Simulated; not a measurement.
A 6-atom cell of FeP2 (Pnnm) from a materials database, relaxed with r2SCAN. It is orthorhombic, Pnnm (No. 58); a = 4.929 Å, b = 5.633 Å, c = 2.717 Å in the conventional setting, 12.57 Å³ an atom. Around Fe lie 6 P at 2.24 Å; around P lie 3 Fe at 2.24 Å and 1 P at 2.24 Å.

The axes x, y and z are those of this cell:
```xyz
6
Lattice="4.9285 0.0000 0.0000 0.0000 5.6334 0.0000 0.0000 0.0000 2.7171" Properties=species:S:1:pos:R:3 pbc="T T T"
Fe    2.4643    2.8167    1.3586
Fe    0.0000    0.0000    0.0000
P     1.6199    4.8967    1.3586
P     3.3086    0.7367    1.3586
P     0.8444    2.0800    0.0000
P     4.0842    3.5534    0.0000
```

Unstrained: With PBE the valence top lies at k = (0, 0.464, 0.198) and the conduction bottom at Γ–Z (0.55 of the way from Γ), 0.409 eV higher; the smallest vertical gap, at k = (0, 1/4, 0.300), is 0.679 eV. With r2SCAN the valence top lies at k = (0, 0.464, 0.198) and the conduction bottom at Γ–Z (0.55 of the way from Γ), 0.669 eV higher; the smallest vertical gap, at k = (0, 1/4, 0.300), is 0.930 eV. The HSE06 gap is indirect, 1.577 eV (T to Γ–Z (0.55 of the way from Γ)), below the direct gap of 2.047 eV at T. Meshes: PBE 6×4×10, r2SCAN 6×4×10, HSE06 4×4×6. Strains are changes of length per length. After each strain the atoms were relaxed again with r2SCAN in this cell and within any symmetry left, so distortions that break it or need a larger cell weren't tested; points keep the names that they have in the unstrained zone. Spin-unpolarised throughout; all numbers are computed.

**Question.** Estimate what biaxial -1.64 % in x and y, z held does to the gap.

**Answer.** PBE: the gap goes from 0.409 to 0.439 eV (+0.029 eV). r2SCAN: the gap goes from 0.669 to 0.690 eV (+0.021 eV). HSE06: the gap goes from 1.577 to 1.559 eV (-0.018 eV); the edges go from T → Γ–Z (0.55) to R → Γ–Z (0.54). The r2SCAN energy rises by 12.1 meV an atom.

**Question.** Estimate what isotropic +5.13 % on every length does to the gap.

**Answer.** PBE: the gap goes from 0.409 to 0.278 eV (-0.131 eV). r2SCAN: the gap goes from 0.669 to 0.535 eV (-0.135 eV). HSE06: the gap goes from 1.577 to 1.541 eV (-0.036 eV). The r2SCAN energy rises by 148.9 meV an atom.

**Question.** Estimate what uniaxial -5.76 % along x, other directions held does to the gap.

**Answer.** PBE: the gap goes from 0.409 to 0.373 eV (-0.036 eV); the edges go from (0, 0.464, 0.198) → Γ–Z (0.55) to (-1/2, -1/2, 0.130) → Γ–Z (0.56). r2SCAN: the gap goes from 0.669 to 0.606 eV (-0.063 eV); the edges go from (0, 0.464, 0.198) → Γ–Z (0.55) to (-1/2, -1/2, 0.130) → Γ–Z (0.56). HSE06: the gap goes from 1.577 to 1.321 eV (-0.256 eV); the edges go from T → Γ–Z (0.55) to (-1/2, -1/2, 0.130) → Γ–Z (0.56). The r2SCAN energy rises by 63.1 meV an atom.

Where an edge lies off the special points, it is a point of the mesh or the k point where a search put PBE's edge or least direct gap, reused for the other functionals, whose own edges may lie a little apart.

Coordinates of k points refer to the reciprocal vectors of the primitive cell of the runs.

The meshes of the hybrids are coarse, so their gaps aren't converged to the digits shown.

Wall times with 6 atoms in the input: PBE single point (4 runs), 3.1 to 3.9 s each; r2SCAN single point (4 runs), 7.1 to 10 s each; HSE06 single point (4 runs), 99 s to 2.3 min each. They ran on 4 threads of Arm Neoverse V2. Launch command: `dft run input.yaml --threads 4 --pin off --max-ram 4608MiB --backend cpu --events-out ev --progress --plain --runs-dir out`. The times give a sense of scale, and aren't a controlled comparison. The hosts were shared, so the times are rough. The program was a development build.
